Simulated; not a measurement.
A relaxation computed with an electronic-structure code, from input to last step.

```yaml
crystal:
  lattice:
    - [-5.6548817418, -5.6548817418, 5.6548817418]
    - [5.6548817418, -5.6548817418, -5.6548817418]
    - [5.6548817418, 5.6548817418, 5.6548817418]
  atoms:
    - { symbol: Li, position: [0.2500834015, 0.7484036234, 0.7500853446] }
    - { symbol: Li, position: [1.9431e-06, 0.7499165985, -0.0016797781] }
    - { symbol: Li, position: [0.5016960055, 0.5016960055, 0.7516089133] }
    - { symbol: Li, position: [0.2515963766, 0.5016817211, 0.0016797781] }
    - { symbol: Li, position: [-1.9431e-06, 0.4983182789, 0.2499146554] }
    - { symbol: Li, position: [0.7434353057, 0.7434353057, 0.2434411491], spin: 0.077 }
    - { symbol: Li, position: [0.4983039945, 0.7499129078, 0.5] }
    - { symbol: Li, position: [-5.8435e-06, -5.8435e-06, 0.7565588509], spin: 0.077 }
    - { symbol: Li, position: [0.7484036234, 0.2500834015, 0.7500853446] }
    - { symbol: Li, position: [0.5016817211, 0.2515963766, 0.0016797781] }
    - { symbol: Li, position: [0.2500870922, 0.2500870922, 0.2483910867] }
    - { symbol: Li, position: [5.8435e-06, 0.2565646943, 0.5], spin: 0.077 }
    - { symbol: Li, position: [0.7499129078, 0.4983039945, 0.5] }
    - { symbol: Li, position: [0.7499165985, 1.9431e-06, -0.0016797781] }
    - { symbol: Li, position: [0.4983182789, -1.9431e-06, 0.2499146554] }
    - { symbol: Li, position: [0.2565646943, 5.8435e-06, 0.5], spin: 0.077 }
    - { symbol: Li, position: [0.2515963766, 0.7499165985, 0.2499146554] }
    - { symbol: Li, position: [-5.8435e-06, 0.7434353057, 0.5], spin: 0.077 }
    - { symbol: Li, position: [0.4983039945, 0.4983039945, 0.2483910867] }
    - { symbol: Li, position: [0.2500870922, 0.5016960055, 0.5] }
    - { symbol: Li, position: [1.9431e-06, 0.5016817211, 0.7500853446] }
    - { symbol: Li, position: [0.7499129078, 0.7499129078, 0.7516089133] }
    - { symbol: Li, position: [0.4983182789, 0.7484036234, -0.0016797781] }
    - { symbol: Li, position: [5.8435e-06, 5.8435e-06, 0.2434411491], spin: 0.077 }
    - { symbol: Li, position: [0.7499165985, 0.2515963766, 0.2499146554] }
    - { symbol: Li, position: [0.5016960055, 0.2500870922, 0.5] }
    - { symbol: Li, position: [0.2565646943, 0.2565646943, 0.7565588509], spin: 0.077 }
    - { symbol: Li, position: [-1.9431e-06, 0.2500834015, 0.0016797781] }
    - { symbol: Li, position: [0.7484036234, 0.4983182789, -0.0016797781] }
    - { symbol: Li, position: [0.7434353057, -5.8435e-06, 0.5], spin: 0.077 }
    - { symbol: Li, position: [0.5016817211, 1.9431e-06, 0.7500853446] }
    - { symbol: Li, position: [0.2500834015, -1.9431e-06, 0.0016797781] }
    - { symbol: S, position: [0.2500077273, 0.5, 0.2500077273] }
    - { symbol: S, position: [0.0, 0.5, 0.5] }
    - { symbol: S, position: [0.5, 0.2500077273, 0.2500077273] }
    - { symbol: S, position: [0.2462925901, 0.2462925901, 0.5], spin: 0.077 }
    - { symbol: S, position: [0.0, 0.2463142633, 0.7463142633] }
    - { symbol: S, position: [0.7499922727, 0.5, 0.7499922727] }
    - { symbol: S, position: [0.5, 0.5, 0.0] }
    - { symbol: S, position: [1.0, 0.7536857367, 0.2536857367], spin: 0.077 }
    - { symbol: S, position: [0.7536857367, 0.0, 0.2536857367], spin: 0.077 }
    - { symbol: S, position: [0.5, 0.0, 0.5] }
    - { symbol: S, position: [0.2463142633, 0.0, 0.7463142633] }
    - { symbol: S, position: [0.0, 0.0, 0.0] }
    - { symbol: S, position: [0.75, 0.25, 0.0] }
    - { symbol: S, position: [0.7537074099, 0.7537074099, 0.5], spin: 0.077 }
    - { symbol: S, position: [0.5, 0.7499922727, 0.7499922727] }
    - { symbol: S, position: [0.25, 0.75, 0.0] }
    - { symbol: B, position: [0.0, 0.0, 0.5], spin: 0.077 }
  host:
    lattice:
      - [0.0, 2.8274408709, 2.8274408709]
      - [2.8274408709, 0.0, 2.8274408709]
      - [2.8274408709, 2.8274408709, 0.0]
    atoms:
      - { symbol: Li, position: [0.75, 0.75, 0.75] }
      - { symbol: Li, position: [0.25, 0.25, 0.25] }
      - { symbol: S, position: [0.0, 0.0, 0.0] }
total_charge: 2
basis:
  ecutwfc: 420
  xc_grid: 2
kpoints:
  mp_grid: { grid: [2, 2, 2], shift: [0.5, 0.5, 0.5] }
hamiltonian:
  xc: pbesol
scf:
  occupations: { method: gaussian, width: 0.01 }
output:
  forces: true
  stress: false
  eigenvalues: true
  populations: true
  charged_corrections:
    defect_position: [0.0, 0.0, 0.5]
    epsilon: [[7.4561, 0.0, 0.0], [0.0, 7.4561, 0.0], [0.0, 0.0, 7.4561]]
  write_density: true
  write_potential: true
  elf: true
  volumetric_format: npy
magnetization:
  spin_polarized: true
relax:
  adjacent_minimum: "off"
  f_tol: 0.025
  max_steps: 45
```

```bash
dft run input.yaml --threads 4 --pin off --max-ram 6144MiB --backend cpu --events-out ev --progress --plain --runs-dir out
```

Computed with DFT PBEsol, scalar-relativistic, plane waves, PAW.

The cell holds a point defect: B interstitial, charge +2.

Of 4 frames 4 are shown, positions in Å and forces in eV/Å; the SCF threshold varies from step to step.

```xyz
49
Lattice="-5.6549 -5.6549 5.6549 5.6549 -5.6549 -5.6549 5.6549 5.6549 5.6549" Properties=species:S:1:pos:R:3:forces:R:3 pbc="T T T" step=1 free_energy_over_end_meV_per_atom=5.37
Li    7.0596   -1.4047    1.4237   -0.0886    0.0885    0.0220
Li    4.2312   -4.2502   -4.2502   -0.0220   -0.0885   -0.0886
Li    4.2503   -1.4238    4.2503    0.0883   -0.0215    0.0883
Li    1.4237   -4.2502   -1.4047    0.0220   -0.0885    0.0886
Li    4.2312   -1.4047   -1.4047   -0.0220    0.0885    0.0886
Li    1.3766   -7.0314    1.3766   -0.1076    0.1072   -0.1076
Li    4.2503   -4.2311    1.4046    0.0883    0.0215   -0.0883
Li    4.2783    4.2783    4.2783    0.1076    0.1072    0.1076
Li    1.4237   -1.4047    7.0596    0.0220    0.0885   -0.0886
Li   -1.4047   -4.2502    1.4237    0.0886   -0.0885    0.0220
Li    1.4046   -1.4238    1.4046   -0.0883   -0.0215   -0.0883
Li    4.2783    1.3766    1.3766    0.1076   -0.1072   -0.1076
Li    1.4046   -4.2311    4.2503   -0.0883    0.0215    0.0883
Li   -4.2502   -4.2502    4.2312   -0.0886   -0.0885   -0.0220
Li   -1.4047   -1.4047    4.2312    0.0886    0.0885   -0.0220
Li    1.3766    1.3766    4.2783   -0.1076   -0.1072    0.1076
Li    4.2312   -4.2502   -1.4047   -0.0220   -0.0885    0.0886
Li    7.0315   -1.3766   -1.3766   -0.1076    0.1072    0.1076
Li    1.4046   -4.2311    1.4046   -0.0883    0.0215   -0.0883
Li    4.2503   -1.4238    1.4046    0.0883   -0.0215   -0.0883
Li    7.0786    1.4047    1.4047    0.0220   -0.0885   -0.0886
Li    4.2503   -4.2311    4.2503    0.0883    0.0215    0.0883
Li    1.4047   -7.0596   -1.4237   -0.0886    0.0885   -0.0220
Li    1.3766    1.3766    1.3766   -0.1076   -0.1072   -0.1076
Li   -1.4047   -4.2502    4.2312    0.0886   -0.0885   -0.0220
Li    1.4046   -1.4238    4.2503   -0.0883   -0.0215    0.0883
Li    4.2783    1.3766    4.2783    0.1076   -0.1072    0.1076
Li    1.4237   -1.4047   -1.4047    0.0220    0.0885    0.0886
Li   -1.4237   -7.0596    1.4047   -0.0220    0.0885   -0.0886
Li   -1.3766   -1.3766    7.0315    0.1076    0.1072   -0.1076
Li    1.4047    1.4047    7.0786   -0.0886   -0.0885    0.0220
Li   -1.4047   -1.4047    1.4237    0.0886    0.0885    0.0220
S     2.8274   -2.8274    0.0001    0.0000    0.0000   -0.0006
S     5.6549    0.0000    0.0000    0.0000    0.0000    0.0000
S     0.0001   -2.8274    2.8274   -0.0006    0.0000    0.0000
S     2.8274    0.0419    2.8274    0.0000    0.6081    0.0000
S     5.6132    2.8274    2.8274   -0.6092    0.0000    0.0000
S     2.8274   -2.8274    5.6548    0.0000    0.0000    0.0006
S     0.0000   -5.6549    0.0000    0.0000    0.0000    0.0000
S     0.0417   -8.4823    2.8274    0.6092    0.0000    0.0000
S    -2.8274   -2.8274    5.6966    0.0000    0.0000    0.6092
S     0.0000    0.0000    5.6549    0.0000    0.0000    0.0000
S     2.8274    2.8274    5.6132    0.0000    0.0000   -0.6092
S     0.0000    0.0000    0.0000    0.0000    0.0000    0.0000
S    -2.8274   -5.6549    2.8274    0.0000    0.0000    0.0000
S     2.8274   -5.6968    2.8274    0.0000   -0.6081    0.0000
S     5.6548   -2.8274    2.8274    0.0006    0.0000    0.0000
S     2.8274   -5.6549   -2.8274    0.0000    0.0000    0.0000
B     2.8274    2.8274    2.8274    0.0000    0.0000    0.0000
49
Lattice="-5.6549 -5.6549 5.6549 5.6549 -5.6549 -5.6549 5.6549 5.6549 5.6549" Properties=species:S:1:pos:R:3:forces:R:3 pbc="T T T" step=2 free_energy_over_end_meV_per_atom=0.61
Li    7.0526   -1.3977    1.4146   -0.0124    0.0123    0.0483
Li    4.2403   -4.2572   -4.2572   -0.0484   -0.0124   -0.0124
Li    4.2572   -1.4146    4.2572    0.0123   -0.0481    0.0123
Li    1.4146   -4.2572   -1.3977    0.0483   -0.0124    0.0124
Li    4.2403   -1.3977   -1.3977   -0.0484    0.0124    0.0124
Li    1.3544   -7.0093    1.3544    0.0139   -0.0140    0.0139
Li    4.2572   -4.2403    1.3976    0.0123    0.0481   -0.0123
Li    4.3005    4.3005    4.3005   -0.0139   -0.0140   -0.0139
Li    1.4146   -1.3977    7.0526    0.0483    0.0123   -0.0124
Li   -1.3977   -4.2572    1.4146    0.0124   -0.0124    0.0483
Li    1.3976   -1.4146    1.3976   -0.0123   -0.0481   -0.0123
Li    4.3005    1.3544    1.3544   -0.0139    0.0140    0.0139
Li    1.3976   -4.2403    4.2572   -0.0123    0.0481    0.0123
Li   -4.2572   -4.2572    4.2403   -0.0124   -0.0124   -0.0484
Li   -1.3977   -1.3977    4.2403    0.0124    0.0124   -0.0484
Li    1.3544    1.3544    4.3005    0.0139    0.0140   -0.0139
Li    4.2403   -4.2572   -1.3977   -0.0484   -0.0124    0.0124
Li    7.0093   -1.3544   -1.3544    0.0139   -0.0140   -0.0139
Li    1.3976   -4.2403    1.3976   -0.0123    0.0481   -0.0123
Li    4.2572   -1.4146    1.3976    0.0123   -0.0481   -0.0123
Li    7.0694    1.3977    1.3977    0.0483   -0.0123   -0.0124
Li    4.2572   -4.2403    4.2572    0.0123    0.0481    0.0123
Li    1.3977   -7.0525   -1.4146   -0.0124    0.0124   -0.0484
Li    1.3544    1.3544    1.3544    0.0139    0.0140    0.0139
Li   -1.3977   -4.2572    4.2403    0.0124   -0.0124   -0.0484
Li    1.3976   -1.4146    4.2572   -0.0123   -0.0481    0.0123
Li    4.3005    1.3544    4.3005   -0.0139    0.0140   -0.0139
Li    1.4146   -1.3977   -1.3977    0.0483    0.0124    0.0124
Li   -1.4146   -7.0525    1.3977   -0.0484    0.0124   -0.0124
Li   -1.3544   -1.3544    7.0093   -0.0139   -0.0140    0.0139
Li    1.3977    1.3977    7.0694   -0.0124   -0.0123    0.0483
Li   -1.3977   -1.3977    1.4146    0.0124    0.0124    0.0483
S     2.8274   -2.8274    0.0001    0.0000    0.0000   -0.0003
S     5.6549    0.0000    0.0000    0.0000    0.0000    0.0000
S     0.0001   -2.8274    2.8274   -0.0003    0.0000    0.0000
S     2.8274    0.1205    2.8274    0.0000    0.2273    0.0000
S     5.5347    2.8274    2.8274   -0.2280    0.0000    0.0000
S     2.8274   -2.8274    5.6548    0.0000    0.0000    0.0003
S     0.0000   -5.6549    0.0000    0.0000    0.0000    0.0000
S     0.1202   -8.4823    2.8274    0.2280    0.0000    0.0000
S    -2.8274   -2.8274    5.7751    0.0000    0.0000    0.2280
S     0.0000    0.0000    5.6549    0.0000    0.0000    0.0000
S     2.8274    2.8274    5.5347    0.0000    0.0000   -0.2280
S     0.0000    0.0000    0.0000    0.0000    0.0000    0.0000
S    -2.8274   -5.6549    2.8274    0.0000    0.0000    0.0000
S     2.8274   -5.7754    2.8274    0.0000   -0.2273    0.0000
S     5.6548   -2.8274    2.8274    0.0003    0.0000    0.0000
S     2.8274   -5.6549   -2.8274    0.0000    0.0000    0.0000
B     2.8274    2.8274    2.8274    0.0000    0.0000    0.0000
49
Lattice="-5.6549 -5.6549 5.6549 5.6549 -5.6549 -5.6549 5.6549 5.6549 5.6549" Properties=species:S:1:pos:R:3:forces:R:3 pbc="T T T" step=3 free_energy_over_end_meV_per_atom=0.05
Li    7.0532   -1.3983    1.4235   -0.0115    0.0115   -0.0226
Li    4.2314   -4.2566   -4.2566    0.0226   -0.0115   -0.0115
Li    4.2566   -1.4235    4.2566    0.0115    0.0226    0.0115
Li    1.4235   -4.2566   -1.3983   -0.0226   -0.0115    0.0115
Li    4.2314   -1.3983   -1.3983    0.0226    0.0115    0.0115
Li    1.3527   -7.0077    1.3527    0.0054   -0.0054    0.0054
Li    4.2566   -4.2314    1.3983    0.0115   -0.0226   -0.0115
Li    4.3022    4.3021    4.3022   -0.0054   -0.0054   -0.0054
Li    1.4235   -1.3983    7.0532   -0.0226    0.0115   -0.0115
Li   -1.3983   -4.2566    1.4235    0.0115   -0.0115   -0.0226
Li    1.3983   -1.4235    1.3983   -0.0115    0.0226   -0.0115
Li    4.3022    1.3528    1.3527   -0.0054    0.0054    0.0054
Li    1.3983   -4.2314    4.2566   -0.0115   -0.0226    0.0115
Li   -4.2566   -4.2566    4.2314   -0.0115   -0.0115    0.0226
Li   -1.3983   -1.3983    4.2314    0.0115    0.0115    0.0226
Li    1.3527    1.3528    4.3022    0.0054    0.0054   -0.0054
Li    4.2314   -4.2566   -1.3983    0.0226   -0.0115    0.0115
Li    7.0076   -1.3528   -1.3527    0.0054   -0.0054   -0.0054
Li    1.3983   -4.2314    1.3983   -0.0115   -0.0226   -0.0115
Li    4.2566   -1.4235    1.3983    0.0115    0.0226   -0.0115
Li    7.0784    1.3983    1.3983   -0.0226   -0.0115   -0.0115
Li    4.2566   -4.2314    4.2566    0.0115   -0.0226    0.0115
Li    1.3983   -7.0532   -1.4235   -0.0115    0.0115    0.0226
Li    1.3527    1.3528    1.3527    0.0054    0.0054    0.0054
Li   -1.3983   -4.2566    4.2314    0.0115   -0.0115    0.0226
Li    1.3983   -1.4235    4.2566   -0.0115    0.0226    0.0115
Li    4.3022    1.3528    4.3022   -0.0054    0.0054   -0.0054
Li    1.4235   -1.3983   -1.3983   -0.0226    0.0115    0.0115
Li   -1.4235   -7.0532    1.3983    0.0226    0.0115   -0.0115
Li   -1.3527   -1.3528    7.0076   -0.0054   -0.0054    0.0054
Li    1.3983    1.3983    7.0784   -0.0115   -0.0115   -0.0226
Li   -1.3983   -1.3983    1.4235    0.0115    0.0115   -0.0226
S     2.8274   -2.8274    0.0000    0.0000    0.0000   -0.0001
S     5.6549    0.0000    0.0000    0.0000    0.0000    0.0000
S     0.0000   -2.8274    2.8274   -0.0001    0.0000    0.0000
S     2.8274    0.1643    2.8274    0.0000   -0.0346    0.0000
S     5.4907    2.8274    2.8274    0.0343    0.0000    0.0000
S     2.8274   -2.8274    5.6549    0.0000    0.0000    0.0001
S     0.0000   -5.6549    0.0000    0.0000    0.0000    0.0000
S     0.1642   -8.4823    2.8274   -0.0343    0.0000    0.0000
S    -2.8274   -2.8274    5.8190    0.0000    0.0000   -0.0343
S     0.0000    0.0000    5.6549    0.0000    0.0000    0.0000
S     2.8274    2.8274    5.4907    0.0000    0.0000    0.0343
S     0.0000    0.0000    0.0000    0.0000    0.0000    0.0000
S    -2.8274   -5.6549    2.8274    0.0000    0.0000    0.0000
S     2.8274   -5.8192    2.8274    0.0000    0.0346    0.0000
S     5.6549   -2.8274    2.8274    0.0001    0.0000    0.0000
S     2.8274   -5.6549   -2.8274    0.0000    0.0000    0.0000
B     2.8274    2.8274    2.8274    0.0000    0.0000    0.0000
49
Lattice="-5.6549 -5.6549 5.6549 5.6549 -5.6549 -5.6549 5.6549 5.6549 5.6549" Properties=species:S:1:pos:R:3:forces:R:3 pbc="T T T" step=4 free_energy_over_end_meV_per_atom=0.00
Li    7.0503   -1.3955    1.4200    0.0034   -0.0034    0.0012
Li    4.2349   -4.2594   -4.2594   -0.0012    0.0034    0.0034
Li    4.2594   -1.4200    4.2594   -0.0034   -0.0012   -0.0034
Li    1.4200   -4.2594   -1.3955    0.0012    0.0034   -0.0034
Li    4.2349   -1.3955   -1.3955   -0.0012   -0.0034   -0.0034
Li    1.3543   -7.0092    1.3543    0.0046   -0.0046    0.0046
Li    4.2594   -4.2349    1.3955   -0.0034    0.0012    0.0034
Li    4.3006    4.3005    4.3006   -0.0046   -0.0046   -0.0046
Li    1.4200   -1.3955    7.0503    0.0012   -0.0034    0.0034
Li   -1.3955   -4.2594    1.4200   -0.0034    0.0034    0.0012
Li    1.3955   -1.4200    1.3955    0.0034   -0.0012    0.0034
Li    4.3006    1.3543    1.3543   -0.0046    0.0046    0.0046
Li    1.3955   -4.2349    4.2594    0.0034    0.0012   -0.0034
Li   -4.2594   -4.2594    4.2349    0.0034    0.0034   -0.0012
Li   -1.3955   -1.3955    4.2349   -0.0034   -0.0034   -0.0012
Li    1.3543    1.3543    4.3006    0.0046    0.0046   -0.0046
Li    4.2349   -4.2594   -1.3955   -0.0012    0.0034   -0.0034
Li    7.0092   -1.3543   -1.3543    0.0046   -0.0046   -0.0046
Li    1.3955   -4.2349    1.3955    0.0034    0.0012    0.0034
Li    4.2594   -1.4200    1.3955   -0.0034   -0.0012    0.0034
Li    7.0749    1.3955    1.3955    0.0012    0.0034    0.0034
Li    4.2594   -4.2349    4.2594   -0.0034    0.0012   -0.0034
Li    1.3955   -7.0503   -1.4200    0.0034   -0.0034   -0.0012
Li    1.3543    1.3543    1.3543    0.0046    0.0046    0.0046
Li   -1.3955   -4.2594    4.2349   -0.0034    0.0034   -0.0012
Li    1.3955   -1.4200    4.2594    0.0034   -0.0012   -0.0034
Li    4.3006    1.3543    4.3006   -0.0046    0.0046   -0.0046
Li    1.4200   -1.3955   -1.3955    0.0012   -0.0034   -0.0034
Li   -1.4200   -7.0503    1.3955   -0.0012   -0.0034    0.0034
Li   -1.3543   -1.3543    7.0092   -0.0046   -0.0046    0.0046
Li    1.3955    1.3955    7.0749    0.0034    0.0034    0.0012
Li   -1.3955   -1.3955    1.4200   -0.0034   -0.0034    0.0012
S     2.8274   -2.8274    0.0000    0.0000    0.0000    0.0000
S     5.6549    0.0000    0.0000    0.0000    0.0000    0.0000
S     0.0000   -2.8274    2.8274    0.0000    0.0000    0.0000
S     2.8274    0.1586    2.8274    0.0000   -0.0002    0.0000
S     5.4964    2.8274    2.8274    0.0000    0.0000    0.0000
S     2.8274   -2.8274    5.6549    0.0000    0.0000    0.0000
S     0.0000   -5.6549    0.0000    0.0000    0.0000    0.0000
S     0.1585   -8.4823    2.8274    0.0001    0.0000    0.0000
S    -2.8274   -2.8274    5.8134    0.0000    0.0000    0.0001
S     0.0000    0.0000    5.6549    0.0000    0.0000    0.0000
S     2.8274    2.8274    5.4964    0.0000    0.0000    0.0000
S     0.0000    0.0000    0.0000    0.0000    0.0000    0.0000
S    -2.8274   -5.6549    2.8274    0.0000    0.0000    0.0000
S     2.8274   -5.8135    2.8274    0.0000    0.0002    0.0000
S     5.6549   -2.8274    2.8274    0.0000    0.0000    0.0000
S     2.8274   -5.6549   -2.8274    0.0000    0.0000    0.0000
B     2.8274    2.8274    2.8274    0.0000    0.0000    0.0000
```

Time: 2.1 min on 4 threads of Arm Neoverse V2 (shared host), peak memory 2.4 GiB.